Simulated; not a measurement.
Crystal: NiO2.

```
Ni O
1.0
     1.40213    0.80952    6.97429
    -1.40213    0.80952    6.97429
     0.00000   -1.61904    6.97429
Ni O
1 2
Direct
  0.00000 0.00000 0.00000
  0.37879 0.37879 0.37879
  0.62121 0.62121 0.62121
```

The cell comes from a database or a generator and needn't be the stable form of this composition.

```yaml
Program: an electronic-structure code
Task: relaxation of cell and atoms
Functional: PBEsol
Dispersion: D4
Potentials_or_basis: built-in PAW
Cutoff: "420 eV (not typed: the program's choice for these potentials)"
k_mesh: 11 × 11 × 11
Occupations: fermi-dirac, width 0.05 eV
Spin: collinear spin, ferromagnetic start
Starting_moments: "[1.0, 0.0, 0.0] μB"
```

At the start: volume 15.83 Å³/atom.

Q: How do energy, volume and symmetry change on relaxing?

A: It ends after 22 steps and the volume is 10.61 Å³/atom (-33.0 %); space group R-3m (No. 166, to 0.05 Å); moment 0.00 μB per cell.

Step by step:
| step | energy change (eV) | largest force (eV/Å) | volume (Å³) |
| --- | --- | --- | --- |
| 1 | 0.0000 | 0.5037 | 47.50 |
| 2 | -0.0186 | 0.2913 | 46.61 |
| 3 | -0.0327 | 0.0318 | 45.08 |
| 4 | -0.0342 | 0.0274 | 44.84 |
| 5 | -0.0368 | 0.0084 | 44.38 |
| 6 | -0.0483 | 0.0690 | 42.22 |
| 7 | -0.0616 | 0.1378 | 39.96 |
| 8 | -0.0754 | 0.2681 | 37.71 |
| 9 | -0.0939 | 0.2546 | 35.49 |
| 10 | -0.1069 | 0.0703 | 34.29 |
| 11 | -0.1128 | 0.0247 | 33.50 |
| 12 | -0.1155 | 0.0005 | 33.07 |
| 13 | -0.1158 | 0.0010 | 33.02 |
| 14 | -0.1023 | 0.0005 | 33.02 |
| 15 | -0.1110 | 0.0237 | 31.83 |
| 16 | -0.1102 | 0.0019 | 32.03 |
| 17 | -0.1096 | 0.0003 | 32.14 |
| 18 | -0.1055 | 0.0002 | 32.14 |
| 19 | -0.1074 | 0.0007 | 31.87 |
| 20 | -0.1059 | 0.0007 | 31.87 |
| 21 | -0.1062 | 0.0002 | 31.83 |
| 22 | -0.1059 | 0.0002 | 31.83 |

Final structure:
```xyz
3
Lattice="1.3905 0.8028 4.7518 -1.3905 0.8028 4.7518 0.0000 -1.6056 4.7518" Properties=species:S:1:pos:R:3 pbc="T T T"
Ni    0.0000    0.0000    0.0000
O     0.0000    0.0000    5.6846
O     0.0000    0.0000    8.5707
```

Caveat: the volume moved by over 15 %; the plane-wave basis is chosen anew once the cell has moved, so the energies of steps on either side of that aren't comparable; the pressure holds a Pulay correction of +0.9 GPa for the finite cutoff; the PAW data sets come from PBE, with cores solved anew for the run's functional, which leaves a small shift of forces and pressure; the starting moments weren't kept.

Time and hardware: the PBEsol+D4 cell relaxation behind this (3 atoms in its input) needed 4.3 min (wall time) on 2 threads of Arm Neoverse V1, with a peak memory of 0.54 GiB. Launch command: `dft run input.yaml --threads 2 --pin off --max-ram 5632MiB --backend cpu --events-out ev --progress --plain --runs-dir out`. The host was shared, and the program was a development build.
